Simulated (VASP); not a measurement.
A run of VASP 6.6.1 is set up as follows.

INCAR

```
ALGO = Normal
EDIFF = 1E-7
EDIFFG = -0.005
ENCUT = 600
GGA = PE
IBRION = 2
ISIF = 3
ISMEAR = 0
LASPH = True
LCHARG = False
LREAL = False
LWAVE = False
NELM = 60
NSW = 90
PREC = Accurate
SIGMA = 0.1
```

KPOINTS

```
k-points
0
Gamma
  12 12 6
```

The input POSCAR:

```
GaAs
1.0
    3.9935904400      0.0000000000      0.0000000000
   -1.9967952200      3.4585507800      0.0000000000
    0.0000000000      0.0000000000      6.5861091900
Ga As
2 2
Direct
    0.3333333300      0.6666666700      0.9999841000
    0.6666666700      0.3333333300      0.4999841000
    0.3333333300      0.6666666700      0.3740159000
    0.6666666700      0.3333333300      0.8740159000
```

Potentials or basis: VASP PAW PBE potentials, release 64 (Ga_d, As).

Run with:

```console
$ cat potpaw_PBE.64/Ga_d/POTCAR potpaw_PBE.64/As/POTCAR > POTCAR
$ mpirun -np 1 vasp_std > vasp.out
```

Problem. Estimate the space group after relaxing (to 0.05 Å).

Solution. P6_3mc (No. 186).

Problem. Estimate the relaxed volume.

Solution. 23.76 Å³/atom.

Problem. Estimate the relaxed cell.

Solution. a = 4.052 Å, b = 4.052 Å, c = 6.682 Å, α = 90.00°, β = 90.00°, γ = 120.00°.

Step by step:
```
step  energy change (eV)  largest force (eV/Å)  pressure (GPa)  volume (Å³)
   1              0.0000                0.0128            2.94        90.97
   2             -0.0314                0.0174           -0.90        96.56
   3             -0.0357                0.0104            0.00        95.04
   4             -0.0357                0.0109           -0.06        95.12
   5             -0.0358                0.0010            0.02        95.01
   6             -0.0358                0.0044           -0.02        95.04
   7             -0.0358                0.0021            0.04        95.02
   8             -0.0358                0.0034            0.01        95.03
```

Time and hardware: the PBE cell relaxation behind this (4 atoms in its input) needed 5 min on one MPI rank of Intel Xeon 6975P-C (Granite Rapids). The host was shared with other jobs.
